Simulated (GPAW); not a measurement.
Crystal: NbRu3.

```
Ru Nb
1.0
     3.88511    0.00000    0.00000
     0.00000    3.88511    0.00000
     0.00000    0.00000    3.88511
Ru Nb
3 1
Direct
  0.50000 0.00000 0.50000
  0.50000 0.50000 0.00000
  0.00000 0.50000 0.50000
  0.00000 0.00000 0.00000
```

The cell comes from a database or a generator and needn't be the stable form of this composition.

```yaml
Program: GPAW 26.7.0
Task: relaxation of cell and atoms
Functional: PBEsol
Dispersion: D3
Potentials_or_basis: PAW data sets generated in the run's folder for this functional
Cutoff: 600 eV
Basis: pw
k_mesh: 7 × 7 × 7
Occupations: fermi-dirac, width 0.05 eV
Spin: no spin polarisation
```

At the start: pressure -14.4 GPa; volume 14.66 Å³/atom.

Question: How do energy, volume and symmetry change on relaxing?

Answer: Over 4 steps the energy falls by 34.6 meV/atom and the volume is 13.91 Å³/atom (-5.1 %); space group Pm-3m (No. 221, to 0.05 Å).

The path:
```
step  energy change (eV)  largest force (eV/Å)  pressure (GPa)  volume (Å³)
   1              0.0000                0.0000          -14.40        58.64
   2             -0.0639                0.0000          -10.90        57.82
   3             -0.1379                0.0000            0.84        55.47
   4             -0.1385                0.0000           -0.04        55.62
```

Final structure:
```
CELL_PARAMETERS angstrom
3.81730 0.00000 0.00000
0.00000 3.81730 0.00000
0.00000 0.00000 3.81730
ATOMIC_POSITIONS crystal
Ru 0.50000 0.00000 0.50000
Ru 0.50000 0.50000 0.00000
Ru 0.00000 0.50000 0.50000
Nb 0.00000 0.00000 0.00000
```

Caveat: the real-space grid changes only in steps as the cell moves; pairwise dispersion overbinds metals, which lowers pressure and volume.

Time and hardware: the PBEsol+D3 cell relaxation behind this (4 atoms in its input) took 2.1 min (wall time) on one thread of Intel Xeon Platinum 8488C (Sapphire Rapids). The host was shared with other jobs, which can slow a run.
